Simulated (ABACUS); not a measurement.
The system is ZrH2.

```
CELL_PARAMETERS angstrom
0.00000 2.40923 2.40923
2.40923 0.00000 2.40923
2.40923 2.40923 0.00000
ATOMIC_POSITIONS crystal
Zr 0.00000 0.00000 0.00000
H 0.25000 0.25000 0.25000
H 0.75000 0.75000 0.75000
```

The cell is a database's computed one.

- Program: ABACUS 3.10.1
- Task: single point
- Functional: PBE
- Potentials or basis: PseudoDojo NC SR 0.4.1 PBE standard
- Cutoff: 1361 eV
- Density cutoff: 5442 eV
- Basis: DZP LCAO (the cutoffs set its grid)
- k mesh: 10 × 10 × 10
- Occupations: fermi-dirac, width 0.05 eV
- Spin: no spin polarisation

On this cell: pressure -0.4 GPa; largest force zero by symmetry; band gap on the k mesh none (metal or under the smearing width).

The same run follows on a disturbed copy (atoms moved at random, drawn with an rms of 0.05 Å):

```
Zr H
1.0
     0.00000    2.40923    2.40923
     2.40923    0.00000    2.40923
     2.40923    2.40923    0.00000
Zr H
1 2
Direct
  0.00908 0.98906 0.99381
  0.24951 0.25506 0.25032
  0.75775 0.74957 0.73269
```

Question: What changes?

Answer: The energy (extrapolated to zero smearing) moves by +3.6 meV/atom; pressure -0.3 GPa; largest force 0.307 eV/Å; band gap on the k mesh none (metal or under the smearing width).

Forces in eV/Å, atoms in the order of the input:
```
Zr   0.205 -0.164  0.159
H   -0.259  0.027 -0.063
H    0.054  0.138 -0.096
```

Stress tensor (GPa, compression positive):
```
-0.29  0.11 -0.41
 0.11 -0.29 -1.29
-0.41 -1.29 -0.29
```

Caveats: the atomic orbitals were generated for these runs and aren't a published set; the basis of atomic orbitals isn't converged, which shifts pressures, moduli and gaps.

Of two timed runs behind this (PBE single point; inputs of 3 atoms), the shorter needed 7.3 s of wall time and the longer 13 s, on 4 MPI ranks of AMD EPYC 7B13 (Zen 3). Launch command: `OMP_NUM_THREADS=1 mpirun -np 4 abacus > log`. The hosts were shared with other jobs.
